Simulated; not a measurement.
# TaC: elastic constants

The task, for TaC: relax the cell, relax to small forces and stress and compute the elastic constants.

The COD entry's cell or inner coordinates are ideal or old and differ from later refinements, so a difference from it is no clean test against experiment.

Program: an electronic-structure code. Level of theory: DFT r2SCAN, scalar-relativistic, plane waves, PAW. These are calculated values, not measurements.

## 1. The structure to begin with

Symmetry: Fm-3m, No. 225, cubic system. Conventional cell: a = 4.446 Å, b = 4.446 Å, c = 4.446 Å, α = 90.00°, β = 90.00°, γ = 90.00°. Ta (site symmetry m-3m) has 6 C at 2.22 Å as nearest neighbours. C (site symmetry m-3m) is surrounded by 6 Ta at 2.22 Å.

Structure file:

```cif
data_structure
_symmetry_space_group_name_H-M 'P 1'
_symmetry_Int_Tables_number 1
_cell_length_a 3.1438
_cell_length_b 3.1438
_cell_length_c 3.1438
_cell_angle_alpha 60.000
_cell_angle_beta 60.000
_cell_angle_gamma 60.000
_cell_volume 21.97
loop_
_atom_site_label
_atom_site_type_symbol
_atom_site_fract_x
_atom_site_fract_y
_atom_site_fract_z
_atom_site_occupancy
Ta1 Ta 0.00000 0.00000 0.00000 1
C1 C 0.50000 0.50000 0.50000 1
```

The structure comes from the Crystallography Open Database.

(A quick probe on a coarse mesh, which set the mesh and smearing, is not shown.)

## 3. The relaxation

File input.yaml:

```yaml
crystal:
  lattice:
    - [0.0, 2.223, 2.223]
    - [2.223, 0.0, 2.223]
    - [2.223, 2.223, 0.0]
  atoms:
    - { symbol: Ta, position: [0.0, 0.0, 0.0] }
    - { symbol: C, position: [0.5, 0.5, 0.5] }
basis:
  ecutwfc: 500
kpoints:
  mp_grid: { grid: [16, 16, 16] }
hamiltonian:
  xc: r2scan
scf:
  occupations: { method: gaussian, width: 0.1 }
output:
  forces: true
  stress: true
  eigenvalues: true
  write_density: true
  write_potential: true
  elf: true
  volumetric_format: npy
relax:
  adjacent_minimum: "off"
  f_tol: 0.005
  max_steps: 80
  cell: { stress_tol: 0.05 }
```

Command:

```console
$ dft run input.yaml --threads 1 --pin off --max-ram 2560MiB --backend cpu --events-out ev --progress --plain --runs-dir out
```

The session goes on with these runs: a stricter relaxation, with the smearing for a metal; elastic constants, atoms relaxed.

What does the calculation give? Wanted: relaxed cell; volume; formation energy; C11, C12, C44; B, G, E; Poisson ratio; Debye temperature.

**Answer**, as computed:

```
                                                               quantity                                                                      value
                                            relaxed cell (conventional)  a = 4.463 Å, b = 4.463 Å, c = 4.463 Å, α = 90.00°, β = 90.00°, γ = 90.00°
                                                   space group (0.01 Å)                                                            Fm-3m (No. 225)
                                                                 volume                                                              11.11 Å³/atom
formation energy (elements from runs with the same settings, not shown)                                                              -0.69 eV/atom
                                            C11, C12, C44 (relaxed-ion)                                                          754, 130, 194 GPa
                                           B, G, E (Hill) (relaxed-ion)                                                          338, 235, 572 GPa
                                            Poisson ratio (relaxed-ion)                                                                       0.22
                                                      Debye temperature                                                                      596 K
```

The relaxed volume is 1.1 % larger than at the start. The tensor is positive definite (least eigenvalue 194 GPa), so the crystal resists every homogeneous strain. By Pugh's rule of thumb B/G = 1.44 (under 1.75) points to a brittle solid; Young's modulus ranges from about 489 to 715 GPa with direction. Against the measured Debye temperature of TaC, 590 K (powder; “Superconductivity and topological aspects of the rock-salt carbides NbC and TaC”, 2020, arxiv:2006.02321), the calculated 596 K is off by +0.9 %. The runs treat Ta without spin-orbit coupling. For a metal these values are sensitive to the k mesh.

**Sources of the measured values.**

Rietveld refinement of X-ray data from a commercial powder gives $a = 4.4557 \pm 0.0001$ Å at room temperature [1]. A 150 nm sputtered (111) film on sapphire, annealed at 1600 °C, is slightly rhombohedral, with a cell angle of 89.7° [2]; this describes the supported film, not the bulk cubic phase.

Magnetic susceptibility places the superconducting transition at 10.3 K both in loose powder [1] and in a flux-grown single crystal [3]. An s-wave fit to the crystal's specific heat gives a lower 9.7 K [3]. A 3 nm epitaxial (111) film on 4H-SiC has its resistive transition at 9.1 K, which the source considers consistent with stoichiometric cubic TaC [4]. Carbon vacancies, common in this carbide, lower the transition temperature.

The normal-state electronic specific-heat coefficient is $3.1 \pm 0.8$ mJ mol$^{-1}$ K$^{-2}$ for pressed powder [1]. The crystal gives 2.21 mJ mol$^{-1}$ K$^{-2}$, from a fit that left the coefficient free in case part of the sample was not superconducting [3]. Electron-phonon coupling raises this coefficient above the bare band-structure value by a factor $1+\lambda$.

The coupling constant $\lambda$, derived from the McMillan formula with $\mu^* = 0.13$, is $0.65 \pm 0.03$ for the powder [1] and 0.986 for the crystal [3]. With nearly equal transition temperatures, the difference lies in the Debye temperatures used; the larger $\lambda$ rests on a resistive one that is unusually low for so stiff a carbide, and is therefore doubtful.

Sources

[1] "Superconductivity and topological aspects of the rock-salt carbides NbC and TaC" (2020, arXiv:2006.02321)
[2] "Designing low-cost TaC virtual substrates for $Al_xGa_{1-x}N$ epitaxy" (2022, arXiv:2208.11769)
[3] "Superconductivity in centrosymmetric topological superconductor candidate TaC" (2021, arXiv:2102.02003)
[4] "Bottom-up growth of monolayer honeycomb SiC" (2023, arXiv:2301.06498)

From “Superconductivity and topological aspects of the rock-salt carbides NbC and TaC”, 2020, arxiv:2006.02321, for a powder of TaC: debye temperature 590 ± 20 K.

Wall times with 2 atoms in the input: r2SCAN single point, 2.7 s; r2SCAN cell relaxation (2 runs), 28 to 29 s each; r2SCAN elastic-constant run, 3.1 min. They ran on one thread of Intel Xeon Platinum 8488C (Sapphire Rapids) or Intel Xeon at 2.7 GHz. The times give a sense of scale, and aren't a controlled comparison. The hosts were shared with other jobs. The program was a development build.
